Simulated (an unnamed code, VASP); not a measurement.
**Si31C31N: VASP beside the unnamed code**

Aim: how closely do two programs agree when they are given the same cell, functional and k mesh? The cell is taken from a series of runs on this material, whose earlier steps may have relaxed, scaled, displaced or heated it; both programs get it as it stands.

Method: plane waves, with VASP 6.6.1 beside it; PBE, in the unnamed code.

### 1. Starting point

The cell holds 63 atoms: 31 Si, 31 C and 1 N. Cell: a = 8.759 Å, b = 8.759 Å, c = 8.759 Å, α = 90.0°, β = 90.0°, γ = 90.0°. It derives from SiC (SiC (F-43m)). Nearest the centre at fractional (0.438, 0.438, 0.562): N63 at 1.19 Å, Si15 at 2.36 Å, Si22 at 2.36 Å, Si8 at 2.36 Å, C48 at 2.53 Å, C41 at 2.53 Å, C59 at 2.53 Å, C34 at 3.21 Å. The cell carries charge −1.

### 2. The unnamed code: single point, PBE

The unnamed code runs on its default PAW (the set named soft_2) files.

With cell and atoms fixed, the geometry can't cause a difference; cores, projectors, grids and the points listed under the comparison can.

File input.yaml:

```yaml
crystal:
  lattice:
    - [8.7594568, 0.0, 0.0]
    - [0.0, 0.0, -8.7594568]
    - [0.0, 8.7594568, 0.0]
  atoms:
    - { symbol: Si, position: [-0.000162073, -0.000162073, -4.9664e-05] }
    - { symbol: Si, position: [0.000347402, 0.250472962, 0.250959839] }
    - { symbol: Si, position: [0.250472962, 0.000347402, 0.250959839] }
    - { symbol: Si, position: [0.249930924, 0.249930924, 0.000656499] }
    - { symbol: C, position: [0.125056067, 0.125056067, 0.125723663] }
    - { symbol: C, position: [0.127536604, 0.375296271, 0.377631824] }
    - { symbol: C, position: [0.375296271, 0.127536604, 0.377631824] }
    - { symbol: C, position: [0.375202736, 0.375202736, 0.12510505] }
    - { symbol: Si, position: [-0.000167732, -0.000167732, 0.500313071] }
    - { symbol: Si, position: [-0.000541888, 0.249640083, 0.750162539] }
    - { symbol: Si, position: [0.249640083, -0.000541888, 0.750162539] }
    - { symbol: Si, position: [0.251017886, 0.251017886, 0.505141333] }
    - { symbol: C, position: [0.12400467, 0.12400467, 0.62546088] }
    - { symbol: C, position: [0.124440961, 0.374724515, 0.875938412] }
    - { symbol: C, position: [0.374724515, 0.124440961, 0.875938412] }
    - { symbol: "N", position: [0.358712191, 0.358712191, 0.640352542] }
    - { symbol: Si, position: [2.5354e-05, 0.500206734, -0.000552325] }
    - { symbol: Si, position: [0.00107197, 0.749950451, 0.249532282] }
    - { symbol: Si, position: [0.252506829, 0.500923978, 0.251744826] }
    - { symbol: Si, position: [0.250224253, 0.748645129, -0.000592658] }
    - { symbol: C, position: [0.125019532, 0.624207598, 0.124310468] }
    - { symbol: C, position: [0.124949031, 0.875818586, 0.37568907] }
    - { symbol: C, position: [0.366977977, 0.636311494, 0.364927148] }
    - { symbol: C, position: [0.375608235, 0.876115101, 0.123886263] }
    - { symbol: Si, position: [4.7876e-05, 0.500020114, 0.499813578] }
    - { symbol: Si, position: [1.4823e-05, 0.748612194, 0.74955894] }
    - { symbol: Si, position: [0.251593602, 0.494534211, 0.748266284] }
    - { symbol: Si, position: [0.252914087, 0.748183881, 0.500056015] }
    - { symbol: C, position: [0.127640606, 0.622566034, 0.625177381] }
    - { symbol: C, position: [0.124866727, 0.874346993, 0.87511462] }
    - { symbol: C, position: [0.375254777, 0.622530872, 0.872606104] }
    - { symbol: C, position: [0.374954526, 0.875797199, 0.625434658] }
    - { symbol: Si, position: [0.500206734, 2.5354e-05, -0.000552325] }
    - { symbol: Si, position: [0.500923978, 0.252506829, 0.251744826] }
    - { symbol: Si, position: [0.749950451, 0.00107197, 0.249532282] }
    - { symbol: Si, position: [0.748645129, 0.250224253, -0.000592658] }
    - { symbol: C, position: [0.624207598, 0.125019532, 0.124310468] }
    - { symbol: C, position: [0.636311494, 0.366977977, 0.364927148] }
    - { symbol: C, position: [0.875818586, 0.124949031, 0.37568907] }
    - { symbol: C, position: [0.876115101, 0.375608235, 0.123886263] }
    - { symbol: Si, position: [0.500020114, 4.7876e-05, 0.499813578] }
    - { symbol: Si, position: [0.494534211, 0.251593602, 0.748266284] }
    - { symbol: Si, position: [0.748612194, 1.4823e-05, 0.74955894] }
    - { symbol: Si, position: [0.748183881, 0.252914087, 0.500056015] }
    - { symbol: C, position: [0.622566034, 0.127640606, 0.625177381] }
    - { symbol: C, position: [0.622530872, 0.375254777, 0.872606104] }
    - { symbol: C, position: [0.874346993, 0.124866727, 0.87511462] }
    - { symbol: C, position: [0.875797199, 0.374954526, 0.625434658] }
    - { symbol: Si, position: [0.50012226, 0.50012226, 4.5206e-05] }
    - { symbol: Si, position: [0.500791954, 0.749321775, 0.250914315] }
    - { symbol: Si, position: [0.749321775, 0.500791954, 0.250914315] }
    - { symbol: Si, position: [0.749992702, 0.749992702, -0.001413734] }
    - { symbol: C, position: [0.625847098, 0.625847098, 0.124296305] }
    - { symbol: C, position: [0.62576213, 0.876564443, 0.37434198] }
    - { symbol: C, position: [0.876564443, 0.62576213, 0.37434198] }
    - { symbol: C, position: [0.875198878, 0.875198878, 0.12474986] }
    - { symbol: Si, position: [0.500470632, 0.748077169, 0.746948722] }
    - { symbol: Si, position: [0.748077169, 0.500470632, 0.746948722] }
    - { symbol: Si, position: [0.748861029, 0.748861029, 0.498761967] }
    - { symbol: C, position: [0.635871969, 0.635871969, 0.632808163] }
    - { symbol: C, position: [0.624128098, 0.87541394, 0.874899117] }
    - { symbol: C, position: [0.87541394, 0.624128098, 0.874899117] }
    - { symbol: C, position: [0.875623566, 0.875623566, 0.624510056] }
total_charge: -1
basis:
  ecutwfc: 420
  xc_grid: 2
hamiltonian:
  xc: pbe
kpoints:
  mp_grid: { grid: [2, 2, 2], shift: [0.5, 0.5, 0.5] }
magnetization:
  spin_polarized: true
  initial_magnetization: 2
  spin_locking: { lock_magnetization: hard }
scf:
  occupations: { method: fermi_dirac, width: 0.01 }
  max_iter: 120
output:
  forces: true
  efg: {}
  eigenvalues: true
checkpoint:
  read: "../relax.run"
```

Run with:

```bash
dft run input.yaml --threads 2 --pin off --max-ram 3768MiB --backend cpu --events-out ev --progress --plain --runs-dir out
```

Numbers of over 12 decimals in the logs are rounded to 6 here.

Output:

```text
Engine: dft, aarch64-unknown-linux-gnu
Pseudopotentials: kind: paw
Pseudopotential: Si, paw, valence charge 4, recommended cutoff 420 eV (normal), Si.paw
Pseudopotential: C, paw, valence charge 4, recommended cutoff 420 eV (normal), C.paw
Pseudopotential: N, paw, valence charge 5, recommended cutoff 420 eV (normal), N.paw
Functional definition: PBE
  parameter kappa = 0.804
  parameter beta = 0.066725
  exchange = pbe_x(kappa = kappa, mu = beta*pi^2/3)
  correlation = pbe_c(beta = beta)
Crystal: 63 atoms, lattice volume = 672.096 Å³
Basis set: ecut = 420 eV, 13205 PW (Γ), exchange–correlation on 120×120×120 points (8 copies of the dense FFT grid, shifted against one another)
Bands: 191, of which v1, the nominal top of the filled ones, is band 127 counted from 1 (126 counted from 0)
Symmetry: 2 space group operations
Space group: Cm (ITA 8), of the structure as read, at distance tolerance 8.8e-5 Å
Magnetic group: BNS 8.32 (UNI 39), of the structure as read, at distance tolerance 8.8e-5 Å
k-points: 3 of 8 (time reversal used)
Non-local potential: Si, projectors of the file, l = 0: 2, l = 1: 2, l = 2: 2
Non-local potential: C, projectors of the file, l = 0: 2, l = 1: 2, l = 2: 1
Non-local potential: N, projectors of the file, l = 0: 2, l = 1: 2, l = 2: 1
PAW form: soft (Blöchl's): semilocal exchange-correlation on the pseudo side does not see the compensation charge
PAW one-centre angular grid: Si, 110 points (default); XC on 64 Gauss nodes
PAW one-centre angular grid: C, 110 points (default); XC on 64 Gauss nodes
PAW one-centre angular grid: N, 110 points (default); XC on 64 Gauss nodes
Initial density: read from a saved state, or passed on in memory by an earlier SCF of this step, an earlier step, the calling program or the single point that the run made first
Starting moments: Σ|m| = 2 μB on 63 of 63 sites; this step starts from the density that it was given
Initial wavefunctions: pseudopotential atomic-orbital guess — the wavefunctions supplied were not used: k-point sampling differs
Functional: x = pbe(κ = 0.804, μ = 0.219515), c = pbe(β = 0.066725)
iter 1 solved again at ethr=9.62e-6 eV; its pass at ethr=3.10e-3 eV (dr2=2.44e-2 eV) is discarded
SCF iter   1: F=—  HF=-27872.035983 eV  |F-HF|=—  |Δ(HF+E_count)|=         —  Δρ=1.41e-3 (↑1.26e-3 ↓1.41e-3)  dr2=2.40e-2  dr2_m=1.12e-3  M=2.000 μB ∫|m|=2.143 μB  β_m=0.30  ethr=9.62e-6  ⟨swp⟩=6.7  Hψ=8468  notcnv=0
preconditioner: auto → Resta (q_TF=auto, 2.320 Å⁻¹)  ε∞=4.7  [insulator: Δε(μ)=0.650 eV  Ē_g=11.789 eV  σ=0.010 eV  W_gap=1.00  n_scr=146 (ndim 8)  ℏωp=22.8 eV  f_vac=0.000  D(μ)=0.00/eV (n_scr^D=0)  ε∞_Penn≈4.7]
spin=Collinear: Resta preconditioning applied to the charge; magnetization (m = ρ↑ − ρ↓) channel mixes plain (no charge-response kernel on spin).
SCF iter   2: F=—  HF=-27872.035074 eV  |F-HF|=—  |Δ(HF+E_count)|=   9.09e-4  Δρ=1.02e-3 (↑9.29e-4 ↓1.02e-3)  dr2=1.21e-2  dr2_m=6.43e-4  M=2.000 μB ∫|m|=2.142 μB  β_m=0.65  ethr=9.46e-6  ⟨swp⟩=1.0  Hψ=1146  notcnv=0
SCF iter   3: F=—  HF=-27872.035190 eV  |F-HF|=—  |Δ(HF+E_count)|=   1.16e-4  Δρ=1.36e-4 (↑1.13e-4 ↓1.36e-4)  dr2=2.87e-4  dr2_m=2.50e-5  M=2.000 μB ∫|m|=2.143 μB  β_m=0.69  ethr=4.78e-6  ⟨swp⟩=3.5  Hψ=2150  notcnv=0
SCF iter   4: F=—  HF=-27872.035272 eV  |F-HF|=—  |Δ(HF+E_count)|=   8.22e-5  Δρ=3.84e-5 (↑3.70e-5 ↓3.84e-5)  dr2=3.27e-5  dr2_m=1.90e-6  M=2.000 μB ∫|m|=2.143 μB  β_m=0.79  ethr=1.13e-7  ⟨swp⟩=2.2  Hψ=1765  notcnv=0
SCF iter   5: F=—  HF=-27872.035022 eV  |F-HF|=—  |Δ(HF+E_count)|=   2.50e-4  Δρ=2.39e-5 (↑1.74e-5 ↓2.39e-5)  dr2=1.59e-5  dr2_m=3.28e-7  M=2.000 μB ∫|m|=2.143 μB  β_m=0.73  ethr=1.29e-8  ⟨swp⟩=2.0  Hψ=1908  notcnv=0
SCF iter   6: F=—  HF=-27872.035022 eV  |F-HF|=—  |Δ(HF+E_count)|=   4.88e-7  Δρ=3.79e-6 (↑3.20e-6 ↓3.79e-6)  dr2=3.21e-7  dr2_m=9.47e-9  M=2.000 μB ∫|m|=2.143 μB  β_m=0.83  ethr=6.25e-9  ⟨swp⟩=2.0  Hψ=1730  notcnv=0
SCF iter   7: F=-27872.035022 eV  HF=-27872.035022 eV  |F-HF|=3.76e-8  |Δ(HF+E_count)|=   1.90e-7  Δρ=1.69e-6 (↑1.68e-6 ↓1.69e-6)  dr2=8.00e-8  dr2_m=5.38e-10  M=2.000 μB ∫|m|=2.143 μB  ethr=3.94e-11  ⟨swp⟩=7.2  Hψ=4403  notcnv=0
SCF 1 converged in 7 iterations: F = -27872.035022 eV  dr2 = 8.00e-8
  greatest PAW one-centre occupation: 0.788 electrons in one spin orbital (limit 2), on the N atom at site 15 (counted from 0), in its partial waves of l = 0
SCF converged after 7 iterations
Stability checked in part: among states of this total moment the steps that led to this state did not find it unstable. No probe was made; neither looks for a lower state of another moment (fixed_total_moment; see scf.lower_state_search)
Magnetization: 2.0000 μB (128.0000 up, 126.0000 down)
Absolute magnetization: 2.1454 μB (∫|ρ↑−ρ↓|, with the PAW one-centre terms)
Spin contamination: 0.0118 ħ² per cell (⟨S²⟩ above its minimum at these occupations)
[...]
atom  56  C  V_zz =    -0.040156   η = 0.1416   by run symmetry: allowed
            electrostatic potential = -417.896018 V   contact ρ = 866.950636 e/Å³   contact ρ_s (e/Å³): all electrons +0.002153, valence +0.004307
  atom  57  Si V_zz =    -2.002801   η = 0.2492   by run symmetry: allowed
            electrostatic potential = -1361.657101 V   contact ρ = 12806.995148 e/Å³   contact ρ_s (e/Å³): all electrons -0.108558, valence -0.105907
  atom  58  Si V_zz =    -2.002801   η = 0.2492   by run symmetry: allowed
            electrostatic potential = -1361.657101 V   contact ρ = 12806.995148 e/Å³   contact ρ_s (e/Å³): all electrons -0.108558, valence -0.105907
  atom  59  Si V_zz =    -2.176464   η = 0.2970   by run symmetry: allowed
            electrostatic potential = -1361.724126 V   contact ρ = 12806.962385 e/Å³   contact ρ_s (e/Å³): all electrons -0.151848, valence -0.149418
  atom  60  C  V_zz =    +1.818432   η = 0.0897   by run symmetry: allowed
            electrostatic potential = -418.412946 V   contact ρ = 868.057597 e/Å³   contact ρ_s (e/Å³): all electrons +0.654749, valence +0.931792
  atom  61  C  V_zz =    -0.103327   η = 0.3079   by run symmetry: allowed
            electrostatic potential = -417.983588 V   contact ρ = 867.029741 e/Å³   contact ρ_s (e/Å³): all electrons +0.091429, valence +0.110750
  atom  62  C  V_zz =    -0.103327   η = 0.3079   by run symmetry: allowed
            electrostatic potential = -417.983588 V   contact ρ = 867.029741 e/Å³   contact ρ_s (e/Å³): all electrons +0.091429, valence +0.110750
  atom  63  C  V_zz =    +0.282690   η = 0.8328   by run symmetry: allowed
            electrostatic potential = -417.952044 V   contact ρ = 867.037695 e/Å³   contact ρ_s (e/Å³): all electrons +0.063334, valence +0.080485
--- Band table (eV; the first three rows and the last of 6) ---
  k-point 0 ↑: bands = [... 123 lower, 8.5756, 8.6041, 8.9177, 9.1990, 9.5194, 11.2872, 11.3277, 11.3589, ... 60 higher]
  k-point 1 ↑: bands = [... 123 lower, 8.3580, 8.5598, 8.5800, 9.5412, 9.5456, 11.3041, 11.3224, 11.3290, ... 60 higher]
  k-point 2 ↑: bands = [... 123 lower, 8.5785, 8.6221, 8.9205, 9.1908, 9.5221, 11.2914, 11.3348, 11.3522, ... 60 higher]
  k-point 2 ↓: bands = [... 123 lower, 8.6642, 8.6826, 9.4392, 10.0901, 10.4295, 11.3057, 11.3576, 11.3864, ... 60 higher]
```

Wall time 82 s (2 threads of Arm Neoverse V1, shared host); peak memory 1.8 GiB.

(Part 1 of 2 ends here.)

[Lines on the potential files, build, host, timing and source positions are cut from VASP's logs without a mark.]

[Logs are printed without paths, hosts, clocks, repeated set-up lines and the standing remarks that a program may print on its own settings, such as how far it seeks lower states.]

[Hosts, paths, dates, database ids (printed as entryN), source tags and the programs' standing remarks are cut or masked in the printed files.]

[VASP runs that did not converge can be left out without a line of their own.]
